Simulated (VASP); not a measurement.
CuO:

```xyz
2
Lattice="0.0000 2.1166 2.1166 2.1166 0.0000 2.1166 2.1166 2.1166 0.0000" Properties=species:S:1:pos:R:3 pbc="T T T"
Cu    1.9814    1.9843    0.1219
O     2.2518    2.2488    1.9946
```

The cell comes from a database or a generator and needn't be the stable form of this composition.

The cell isn't the ideal one: pressure_gpa = 0; atom 2 moved 0.45 Å.

- Program: VASP 6.6.1
- Task: relaxation of cell and atoms
- Functional: PBEsol
- Potentials or basis: VASP PAW PBE potentials, release 64 (Cu, O)
- Cutoff: 600 eV
- k mesh: 11 × 11 × 11
- Occupations: fermi-dirac, width 0.05 eV
- Spin: no spin polarisation

At the start: pressure 10.1 GPa; volume 9.48 Å³/atom.

Task: How do energy, volume and symmetry change on relaxing?

Result: Over 17 steps the energy falls by 200.0 meV/atom and the volume is 9.12 Å³/atom (-3.9 %); space group Fm-3m (No. 225, to 0.05 Å).

The path:
```
step  energy change (eV)  largest force (eV/Å)  pressure (GPa)  volume (Å³)
   1              0.0000                0.8605           10.14        18.96
   2             -0.0581                0.6038          -10.34        20.65
   3             -0.0668                0.6584           -5.48        20.15
   4             -0.1545                0.9072           -7.36        19.84
   5             -0.3408                0.2836           -7.61        18.98
   6             -0.3439                0.1466           -4.88        18.67
   7             -0.3479                0.0642           -6.27        18.80
   8             -0.3237                0.3917           15.03        17.13
   9             -0.3682                0.0904            1.05        18.09
  10             -0.3867                0.0544            0.75        18.16
  11             -0.3990                0.0494           -0.24        18.25
  12             -0.3999                0.0241           -0.24        18.24
  13             -0.3999                0.0292           -0.21        18.24
  14             -0.4000                0.0040            0.54        18.18
  15             -0.4000                0.0086            0.28        18.20
  16             -0.4000                0.0184           -0.21        18.25
  17             -0.4000                0.0090            0.07        18.23
```

Final structure:
```cif
data_structure
_symmetry_space_group_name_H-M 'P 1'
_symmetry_Int_Tables_number 1
_cell_length_a 2.9495
_cell_length_b 2.9525
_cell_length_c 2.9580
_cell_angle_alpha 59.970
_cell_angle_beta 60.062
_cell_angle_gamma 60.094
_cell_volume 18.23
loop_
_atom_site_label
_atom_site_type_symbol
_atom_site_fract_x
_atom_site_fract_y
_atom_site_fract_z
_atom_site_occupancy
Cu1 Cu 0.99996 0.99993 0.00028 1
O1 O 0.50004 0.50007 0.49972 1
```

Caveat: the PAW data sets were made with another functional, which shifts forces and pressure a little; an odd number of electrons without spin polarisation forces a metal; a magnetic or distorted state may lie lower; the run has no spin polarisation.

Timing: the PBEsol cell relaxation behind this (2 atoms in its input) took 11 min on one MPI rank of Intel Xeon 6975P-C (Granite Rapids). Command: `mpirun -np 1 vasp_std > vasp.out`. The host was shared, so the time is rough.
